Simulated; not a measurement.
# CuI, one cell by several methods

```
CELL_PARAMETERS angstrom
4.39453 0.00000 0.00000
-2.19727 3.80578 0.00000
0.00000 0.00000 7.22905
ATOMIC_POSITIONS crystal
Cu 0.33333 0.66667 0.00000
Cu 0.66667 0.33333 0.50000
I 0.33333 0.66667 0.38500
I 0.66667 0.33333 0.88500
```

Atom numbers follow the list: Cu1, Cu2, I3, I4.

The geometry is COD entry 9008867, unchecked; take it as a test cell. The listed cell was then made from it by scaling, straining or moving an atom.

Spin–orbit coupling is left out, though it moves levels of the heavy atoms by tenths of an eV or more.

Levels of theory: DFT, LDA, PAW with the program's default frozen-core files, scalar-relativistic; DFT, LDA, all-electron LAPW, scalar-relativistic.

For PAW: a Γ-centred 10×10×5 k mesh, Fermi–Dirac smearing of 0.05 eV, cutoff 420 eV, no spin polarisation; the PAW files were made with PBE, and the program remakes their frozen cores for this functional. LAPW targets a basis error of 0.5 meV/atom. The runs share mesh, smearing and spin set-up. Plane-wave (PAW) pressures include the program's estimate of the Pulay term.

Stress and pressure are positive in compression.

The change that made this cell: volume scaled by 1.06.

PAW results:

| quantity | PAW |
| --- | --- |
| pressure (GPa) | -6.34 |
| force on Cu1, z (eV/Å) | 0.053 |
| force on I3, z (eV/Å) | -0.053 |
| band gap (eV) | 0.785 |

Problem. What does full-potential LAPW give for the same quantities?

Solution. 
```tsv
quantity	LAPW
pressure (GPa)	-6.33
force on Cu1, z (eV/Å)	0.052
force on I3, z (eV/Å)	-0.052
band gap (eV)	0.786
```

Timing: of two timed runs behind this (inputs of 4 atoms), the shorter needed 19 s of wall time and the longer 2.6 min, on one thread of Arm Neoverse V2. Launch command: `dft run input.yaml --threads 1 --pin off --max-ram 4096MiB --backend cpu --events-out ev --progress --plain --runs-dir out`. The hosts were shared with other jobs. The program was a development build.
